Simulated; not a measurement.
**Band structure of TiAu**

```yaml
crystal:
  lattice:
    - [3.25400, 0.00000, 0.00000]
    - [0.00000, 3.25400, 0.00000]
    - [0.00000, 0.00000, 3.25400]
  atoms:
    - { symbol: Ti, position: [0.50000, 0.50000, 0.50000] }
    - { symbol: Au, position: [0.00000, 0.00000, 0.00000] }
```

Atom numbers follow the list: Ti1, Au2.

The geometry is COD entry 1510312, unchecked; take it as a test cell.

Spin polarisation is left out, and whether a magnetic state lies lower isn't shown here.

These are results of DFT, PBE, all-electron LAPW, Dirac equation with spin-orbit coupling, not measurements.

Numerical set-up: a Γ-centred 11×11×11 k mesh, Fermi–Dirac smearing of 0.05 eV, basis error target 0.25 meV/atom, no spin polarisation.

Points in fractions of the reciprocal vectors of this cell: Γ (0, 0, 0), X (0, 0.5, 0), M (0.5, 0.5, 0), R (0.5, 0.5, 0.5). The path joins them by straight lines in the order Γ–X–M–Γ–R–X–R–M; legs that retrace an earlier one aren't tabulated. Energies are in eV from the Fermi level.

Q: Metal or insulator at this level of theory?

A: No gap opens: metallic or semimetallic.

Q: Tabulate bands 53 to 59, counted from the lowest band of the run, along the path.

A: 
| k (1/Å) | point | band 53 | band 54 | band 55 | band 56 | band 57 | band 58 | band 59 |
| --- | --- | --- | --- | --- | --- | --- | --- | --- |
| 0.00 | Γ | 0.29 | 0.29 | 0.29 | 0.29 | 1.90 | 1.90 | 1.90 |
| 0.19 |  | 0.19 | 0.19 | 0.31 | 0.31 | 1.63 | 1.63 | 1.73 |
| 0.39 |  | -0.06 | -0.06 | 0.25 | 0.25 | 1.10 | 1.10 | 1.25 |
| 0.58 |  | -0.38 | -0.38 | -0.26 | -0.26 | 0.62 | 0.62 | 0.76 |
| 0.77 |  | -1.42 | -1.42 | -0.67 | -0.67 | 0.28 | 0.28 | 0.43 |
| 0.97 | X | -2.26 | -2.26 | -0.78 | -0.78 | 0.16 | 0.16 | 0.32 |
| 1.16 |  | -2.30 | -2.30 | -0.61 | -0.61 | 0.28 | 0.28 | 0.46 |
| 1.35 |  | -2.34 | -2.34 | -0.20 | -0.20 | 0.42 | 0.42 | 0.90 |
| 1.54 |  | -1.75 | -1.75 | 0.26 | 0.26 | 0.44 | 0.44 | 1.40 |
| 1.74 |  | -0.92 | -0.92 | 0.08 | 0.08 | 0.65 | 0.65 | 1.77 |
| 1.93 | M | -0.77 | -0.77 | -0.01 | -0.01 | 0.72 | 0.72 | 1.88 |
| 2.20 |  | -0.57 | -0.57 | -0.05 | -0.05 | 0.62 | 0.62 | 1.59 |
| 2.48 |  | -0.40 | -0.40 | 0.12 | 0.12 | 0.35 | 0.35 | 1.01 |
| 2.75 |  | -0.02 | -0.02 | 0.23 | 0.23 | 0.48 | 0.48 | 0.89 |
| 3.02 |  | 0.17 | 0.17 | 0.28 | 0.28 | 1.37 | 1.37 | 1.50 |
| 3.30 | Γ | 0.29 | 0.29 | 0.29 | 0.29 | 1.90 | 1.90 | 1.90 |
| 3.63 |  | 0.20 | 0.20 | 0.23 | 0.23 | 1.06 | 1.06 | 1.67 |
| 3.97 |  | 0.19 | 0.19 | 0.20 | 0.20 | 0.66 | 0.66 | 1.10 |
| 4.30 |  | -0.39 | -0.39 | -0.12 | -0.12 | 1.20 | 1.20 | 1.26 |
| 4.63 |  | -1.40 | -1.40 | -1.07 | -1.07 | 1.87 | 1.87 | 1.89 |
| 4.97 | R | -1.71 | -1.71 | -1.71 | -1.71 | 2.18 | 2.18 | 2.18 |
| 5.24 |  | -1.77 | -1.77 | -1.24 | -1.24 | 1.89 | 1.89 | 2.08 |
| 5.51 |  | -1.69 | -1.69 | -0.49 | -0.49 | 1.18 | 1.18 | 1.83 |
| 5.79 |  | -2.15 | -2.15 | 0.00 | 0.00 | 0.30 | 0.30 | 1.66 |
| 6.06 |  | -2.32 | -2.32 | -0.46 | -0.46 | 0.20 | 0.20 | 0.78 |
| 6.33 | X | -2.26 | -2.26 | -0.78 | -0.78 | 0.16 | 0.16 | 0.32 |
| 7.70 | R | -1.71 | -1.71 | -1.71 | -1.71 | 2.18 | 2.18 | 2.18 |
| 7.89 |  | -1.70 | -1.70 | -1.61 | -1.61 | 1.99 | 1.99 | 2.18 |
| 8.09 |  | -1.66 | -1.66 | -1.33 | -1.33 | 1.56 | 1.56 | 2.16 |
| 8.28 |  | -1.40 | -1.40 | -0.88 | -0.88 | 1.12 | 1.12 | 2.15 |
| 8.47 |  | -0.99 | -0.99 | -0.34 | -0.34 | 0.82 | 0.82 | 2.13 |
| 8.66 | M | -0.77 | -0.77 | -0.01 | -0.01 | 0.72 | 0.72 | 1.88 |

Time and hardware: the run behind this (2 atoms in its input) took 4.9 min of wall time on one thread (processor not recorded). The program was a development build.
